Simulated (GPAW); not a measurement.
The system is CdO2.

```xyz
3
Lattice="3.4762 0.0000 0.0000 -1.7381 3.0105 0.0000 0.0000 0.0000 4.1481" Properties=species:S:1:pos:R:3 pbc="T T T"
Cd    0.0000    0.0000    0.0000
O     0.0000    2.0070    1.0130
O     1.7381    1.0035    3.1350
```

The cell comes from a database or a generator and needn't be the stable form of this composition.

* Program: GPAW 26.7.0
* Task: relaxation of cell and atoms
* Functional: PBEsol
* Dispersion: D3(BJ)+ATM
* Potentials or basis: PAW data sets generated in the run's folder for this functional
* Cutoff: 800 eV
* Basis: pw
* k mesh: 7 × 7 × 5
* Occupations: fermi-dirac, width 0.05 eV
* Spin: no spin polarisation

At the start: pressure -12.5 GPa; volume 14.47 Å³/atom.

Where does the relaxation end?

Over 13 steps the energy falls by 142.8 meV/atom and the volume is 11.39 Å³/atom (-21.3 %); space group P-3m1 (No. 164, to 0.05 Å).

Step by step:
```tsv
step	energy change (eV)	largest force (eV/Å)	pressure (GPa)	volume (Å³)
1	0.0000	0.3469	-12.53	43.41
2	-0.0550	0.2515	-11.35	42.71
3	-0.2139	0.6188	2.01	37.80
4	-0.2287	0.4120	-1.53	38.64
5	-0.2371	0.3876	-1.91	38.59
6	-0.3710	0.3420	-5.60	36.06
7	-0.3897	0.2634	-3.50	35.41
8	-0.4035	0.0410	0.70	34.43
9	-0.4054	0.1061	0.69	34.28
10	-0.4115	0.1442	0.31	34.26
11	-0.4263	0.1256	-0.45	34.18
12	-0.4281	0.0476	-0.25	34.17
13	-0.4283	0.0035	-0.02	34.16
```

Final structure:
```xyz
3
Lattice="3.3361 0.0000 0.0000 -1.6681 2.8892 0.0000 0.0000 0.0000 3.5440" Properties=species:S:1:pos:R:3 pbc="T T T"
Cd    0.0000    0.0000    0.0000
O     0.0000    1.9261    1.0084
O     1.6681    0.9631    2.5355
```

Caveat: the real-space grid changes only in steps as the cell moves; the volume moved by over 15 % at a fixed basis, so the end points are rough; pairwise dispersion overbinds metals, which lowers pressure and volume.

Time and hardware: the GPAW run behind this (3 atoms in its input) took 6 min of wall time on one thread of Arm Neoverse V1. The host was shared with other jobs, which can slow a run.
